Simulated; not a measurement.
A plane-wave DFT run (scalar-relativistic PAW potentials unless the input names others): input and command.

```yaml
crystal:
  lattice:
    - [9.0, 0.0, 0.0]
    - [0.0, 9.3, 0.0]
    - [0.0, 0.0, 3.9957405394]
  atoms:
    - { symbol: Ta, position: [0.5, 0.5, 0.0], spin: 1.5 }
    - { symbol: C, position: [0.5, 0.5, 0.465], spin: 0.5 }
basis:
  ecutwfc: 420
kpoints:
  mp_grid: { grid: [1, 1, 16] }
hamiltonian:
  xc: pbesol
  hubbard: { sites: [{ species: Ta, l: d, u_eff: -5.0 }] }
scf:
  occupations: { method: gaussian, width: 0.05 }
  max_iter: 75
output:
  forces: true
  eigenvalues: true
  stress: true
magnetization:
  spin_polarized: true
relax:
  adjacent_minimum: "off"
  f_tol: 0.01
  max_steps: 45
  cell: { fix: [a, b, alpha, beta, gamma], stress_tol: 0.03 }
```

```bash
dft run input.yaml --threads 2 --pin off --max-ram 5120MiB --backend cpu --events-out ev --progress --plain --runs-dir out
```

Abridged log:
```
Basis set: ecut = 420 eV, 6569 PW (Γ), exchange–correlation on 128×128×54 points (8 copies of the dense FFT grid, shifted against one another)
Bands: 14, of which v1, the nominal top of the filled ones, is band 9 counted from 1 (8 counted from 0)
Symmetry: 4 space group operations
k-points: 9 of 16 (time reversal used)
SCF iter   1: F=—  HF=-10055.308005 eV  |F-HF|=—  |Δ(HF+E_count)|=         —  Δρ=3.18e-2 (↑3.12e-2 ↓3.18e-2) dr2=2.07e1  dr2_m=4.76e-1  M=0.196 μB ∫|m|=0.503 μB  β_m=0.30  ethr=3.10e-3  ⟨swp⟩=5.9  Hψ=1518  notcnv=0
SCF iter   2: F=—  HF=-10051.194441 eV  |F-HF|=—  |Δ(HF+E_count)|=    4.11e0  Δρ=2.25e-2 (↑1.64e-2 ↓2.25e-2) dr2=2.57e0  dr2_m=8.74e-1  M=-1.000 μB ∫|m|=1.409 μB  β_m=0.30  ethr=3.10e-3  ⟨swp⟩=3.6  Hψ=775  notcnv=0  defer=13
SCF iter   3: F=—  HF=-10050.203103 eV  |F-HF|=—  |Δ(HF+E_count)|=   9.91e-1  Δρ=9.54e-3 (↑6.45e-3 ↓9.54e-3) dr2=5.16e-1  dr2_m=1.40e-1  M=1.000 μB ∫|m|=1.034 μB  β_m=0.30  ethr=3.10e-3  ⟨swp⟩=3.0  Hψ=651  notcnv=0  defer=9
SCF iter   4: F=—  HF=-10050.061185 eV  |F-HF|=—  |Δ(HF+E_count)|=   1.42e-1  Δρ=1.25e-2 (↑1.25e-2 ↓1.12e-2) dr2=8.95e-2  dr2_m=4.08e-1  M=-0.999 μB ∫|m|=1.134 μB  β_m=0.30  ethr=3.03e-3  ⟨swp⟩=1.9  Hψ=335  notcnv=0  defer=9
SCF iter   5: F=—  HF=-10049.990481 eV  |F-HF|=—  |Δ(HF+E_count)|=   7.07e-2  Δρ=8.41e-3 (↑8.41e-3 ↓8.12e-3) dr2=1.98e-2  dr2_m=2.07e-1  M=1.010 μB ∫|m|=1.025 μB  β_m=0.30  ethr=5.26e-4  ⟨swp⟩=2.7  Hψ=517  notcnv=0  defer=7
SCF iter   6: F=—  HF=-10050.025983 eV  |F-HF|=—  |Δ(HF+E_count)|=   3.55e-2  Δρ=1.22e-2 (↑1.02e-2 ↓1.22e-2) dr2=2.28e-2  dr2_m=3.82e-1  M=-1.000 μB ∫|m|=1.129 μB  β_m=0.30  ethr=1.16e-4  ⟨swp⟩=2.4  Hψ=488  notcnv=0  defer=4
SCF iter   7: F=—  HF=-10050.049497 eV  |F-HF|=—  |Δ(HF+E_count)|=   2.35e-2  Δρ=9.10e-3 (↑8.94e-3 ↓9.10e-3) dr2=5.80e-3  dr2_m=2.49e-1  M=1.002 μB ∫|m|=1.010 μB  β_m=0.30  ethr=1.16e-4  ⟨swp⟩=3.0  Hψ=495  notcnv=0  defer=3
SCF iter   8: F=—  HF=-10049.964764 eV  |F-HF|=—  |Δ(HF+E_count)|=   8.47e-2  Δρ=9.77e-3 (↑9.31e-3 ↓9.77e-3) dr2=3.03e-3  dr2_m=2.78e-1  M=-1.000 μB ∫|m|=1.034 μB  β_m=0.30  ethr=3.41e-5  ⟨swp⟩=2.2  Hψ=525  notcnv=0  defer=3
   ...
SCF iter   4: F=—  HF=-10050.028392 eV  |F-HF|=—  |Δ(HF+E_count)|=   2.97e-7  Δρ=8.53e-6 (↑6.72e-6 ↓8.53e-6) dr2=2.11e-7  dr2_m=3.20e-8  M=0.000 μB ∫|m|=0.000 μB  β_m=0.31  ethr=6.81e-10  ⟨swp⟩=2.0  Hψ=328  notcnv=0  recentre
SCF iter   5: F=—  HF=-10050.028391 eV  |F-HF|=—  |Δ(HF+E_count)|=   6.08e-8  Δρ=1.27e-6 (↑1.26e-6 ↓1.27e-6) dr2=6.95e-9  dr2_m=1.08e-10  M=0.000 μB ∫|m|=0.000 μB  β_m=0.27  ethr=6.81e-10  ⟨swp⟩=1.0  Hψ=252  notcnv=0
SCF iter   6: F=—  HF=-10050.028391 eV  |F-HF|=—  |Δ(HF+E_count)|=  4.00e-10  Δρ=1.14e-6 (↑1.14e-6 ↓1.04e-6) dr2=1.00e-9  dr2_m=2.74e-9  M= 0.000 μB ∫|m|=0.000 μB  β_m=0.20  ethr=4.09e-11  ⟨swp⟩=1.0  Hψ=252  notcnv=0
SCF iter   7: F=—  HF=-10050.028391 eV  |F-HF|=—  |Δ(HF+E_count)|=  3.97e-10  Δρ=3.23e-7 (↑3.23e-7 ↓3.23e-7) dr2=4.15e-10  dr2_m=6.35e-12  M= 0.000 μB ∫|m|=0.000 μB  β_m=0.34  ethr=5.89e-12  ⟨swp⟩=1.0  Hψ=252  notcnv=0
SCF iter   8: F=—  HF=-10050.028391 eV  |F-HF|=—  |Δ(HF+E_count)|=  2.15e-10  Δρ=2.71e-7 (↑2.71e-7 ↓2.60e-7) dr2=2.48e-10  dr2_m=1.07e-10  M=0.000 μB ∫|m|=0.000 μB  β_m=0.29  ethr=2.44e-12  ⟨swp⟩=1.0  Hψ=252  notcnv=0  recentre
SCF iter   9: F=—  HF=-10050.028391 eV  |F-HF|=—  |Δ(HF+E_count)|=  3.27e-11  Δρ=2.26e-7 (↑2.26e-7 ↓2.19e-7) dr2=5.74e-11  dr2_m=1.27e-10  M= 0.000 μB ∫|m|=0.000 μB  β_m=0.20  ethr=1.46e-12  ⟨swp⟩=1.0  Hψ=252  notcnv=0
SCF iter  10: F=—  HF=-10050.028391 eV  |F-HF|=—  |Δ(HF+E_count)|=  4.37e-11  Δρ=3.37e-8 (↑3.01e-8 ↓3.37e-8) dr2=1.45e-11  dr2_m=1.58e-13  M=0.000 μB ∫|m|=0.000 μB  β_m=0.27  ethr=1.00e-12  ⟨swp⟩=1.0  Hψ=252  notcnv=0
SCF iter  11: F=-10050.028391 eV  HF=-10050.028391 eV  |F-HF|=0.00e0  |Δ(HF+E_count)|=  1.82e-12  Δρ=1.73e-8 (↑1.58e-8 ↓1.73e-8) dr2=1.76e-12  dr2_m=6.22e-14  M=0.000 μB ∫|m|=0.000 μB  ethr=1.00e-12  ⟨swp⟩=5.1  Hψ=869  notcnv=0
the starting moments were not kept: the SCF closed with an absolute magnetisation of 1.2e-6 μB, where they sum to 2 μB in size (2 sites). That is at most 0.1 of that sum. Measured as dr2_m measures the in/out step, that magnetisation stands 1.5e-13 eV from none, at or under the dr2_threshold of 7.2e-12 eV: it is no larger than a step whose dr2_m would equal this threshold.
SCF 6 converged in 11 iterations: F = -10050.028391 eV  dr2 = 1.76e-12
SCF converged after 11 iterations
Magnetization: 0.0000 μB (8.5000 up, 8.5000 down)
Absolute magnetization: 0.0000 μB (∫|ρ↑−ρ↓|, with the PAW one-centre terms)
Spin contamination: 0.0000 ħ² per cell (⟨S²⟩ above its minimum at these occupations)
Per-site moments (μB) at R_I (Å): [(1.79447813e-7, 0.78708497), (-1.73428775e-7, 0.78708497)]
Free energy (F): -10050.028391 eV
Harris-Foulkes:  -10050.028391 eV  (|F-HF|=0.00e0)
Internal energy: -10050.010213 eV  (E = F + TS)
E sigma→0 (E₀):  -10050.019302 eV
Entropy (-TS):   -0.018179 eV (-9.089 meV/atom)
Fermi energy:    -3.248699 eV
--- Forces (eV/Å), atoms counted from 1 ---
  atom   1  Ta     0.00000000     0.00000000    -0.00109286
  atom   2  C      0.00000000     0.00000000     0.00109276
--- Stress (GPa, compression-positive) ---
       -0.014100       0.000000       0.000000
        0.000000      -0.009994       0.000000
        0.000000       0.000000      -0.011369
  P = ⅓ Tr σ = -0.0118 GPa (-0.118 kbar)
Occupation matrices written to <dir>
--- Relaxed structure (5 steps of the walk, 5 accepted, 1 SCFs on fresh bases) ---
  F+E_penalty+E_count = -10050.02839146 eV   max|allowed force component| = 1.093e-3 eV/Å   (the final SCF, on the basis selected at the relaxed cell)
  cell:  # Å, volume = 319.4357 Å³
    - [9.0, 0.0, 0.0]
    - [0.0, 9.3, 0.0]
    - [0.0, 0.0, 3.81643579]
  atoms:
    - { symbol: Ta, position: [0.5, 0.5, -0.01748256] }
    - { symbol: C, position: [0.5, 0.5, 0.48248256] }
```

**Question.** Find the fault.

**Answer.** The fault is an enormous or negative U (hamiltonian.hubbard: not typed → {"sites": [{"species": "Ta", "l": "d", "u_eff": -5.0}]}, the first being the value of the sound run). Setting it back cures it. The run converged all the same, with an energy at zero smearing 2.4 eV/atom below the reference's (the Hamiltonian itself differs), a relaxed volume of 159.72 Å³/atom, pressure -0.01 GPa (averaged over a cell that holds vacuum), largest force 0.001 eV/Å, no gap on the mesh, so convergence alone doesn't show that an input is right. A reference run from the same start on usual settings converged, and the end of its own relaxation has a relaxed volume of 162.88 Å³/atom, pressure -0.01 GPa (averaged over a cell that holds vacuum), largest force 0.000 eV/Å, no gap on the mesh.

The run took 79 s on 2 threads of Intel(R) Xeon(R) Platinum 8259CL CPU @ 2.50GHz (Skylake/Cascade Lake), on a shared host, peak memory 0.59 GiB.